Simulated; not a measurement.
## Te under changes of volume

One of the cells (33.925 Å³/atom); the others are scaled copies at fixed shape and fractional positions:

```xyz
3
Lattice="4.4540 0.0000 0.0000 -2.2270 3.8573 0.0000 0.0000 0.0000 5.9240" Properties=species:S:1:pos:R:3 pbc="T T T"
Te    1.6279    2.8197    0.0000
Te   -0.5991    1.0376    3.9493
Te    1.1981    0.0000    1.9747
```

```yaml
Program: an electronic-structure code
Functional: r2SCAN
Potentials_or_basis: all-electron LAPW, scalar-relativistic
Cutoff: 215 eV (chosen from the basis error)
Basis_error_allowed: 0.002 eV/atom
k_mesh: 7 × 7 × 5
Occupations: fermi-dirac, width 0.05 eV
Spin: no spin polarisation
```

| volume (Å³/atom) | energy over the lowest point (meV/atom) | pressure (GPa) | gap on the mesh (eV) | largest force (eV/Å) |
| --- | --- | --- | --- | --- |
| 31.890 | ? | ? | ? | ? |
| 32.568 | 18.81 | 3.2 | 0.72 | 0.129 |
| 33.247 | 7.75 | 2.0 | 0.74 | 0.012 |
| 33.925 | 1.65 | 0.9 | 0.76 | 0.097 |
| 34.604 | 0.00 | -0.1 | 0.78 | 0.198 |
| 35.282 | 2.32 | -1.0 | 0.79 | 0.293 |
| 35.961 | 8.16 | -1.8 | 0.80 | 0.381 |

Task: What does the run at 31.890 Å³/atom give?

Result: Energy over the lowest point 35.37 meV/atom; pressure 4.6 GPa; gap on the mesh 0.70 eV; largest force 0.255 eV/Å.

Worked out: A Birch-Murnaghan fit of order 3 (a polynomial in V^(-2/3)) to the other rows has its minimum at 34.53 Å³/atom with B0 = V·E''(V) = 48 GPa and B' = 4.8 at fixed shape and positions, which overstates the stiffness. It gives 35.44 meV/atom at 31.890 Å³/atom, against the run's 35.37, and -dE/dV = 4.6 GPa, against 4.6. A straight line through the other rows of the gap, of slope 0.823 eV per unit of ln V, extrapolates to 0.71 eV, against the run's 0.70.

Energies are extrapolated to zero smearing.

Caveats: spin-orbit coupling is left out, which moves the levels of the heavy elements; an odd mesh through Γ misses points on the zone boundary, where band edges often lie.

Time and hardware: 7 timed runs behind this (r2SCAN single point; inputs of 3 atoms) took 20 to 31 s of wall time each (median 29 s), on 2 threads of AMD EPYC 7R43 (Zen 3). Launch command: `dft run input.yaml --threads 2 --pin off --max-ram 8192MiB --backend cpu --events-out ev --progress --plain --runs-dir out`. The hosts were shared, so the times are rough. The program was a development build.
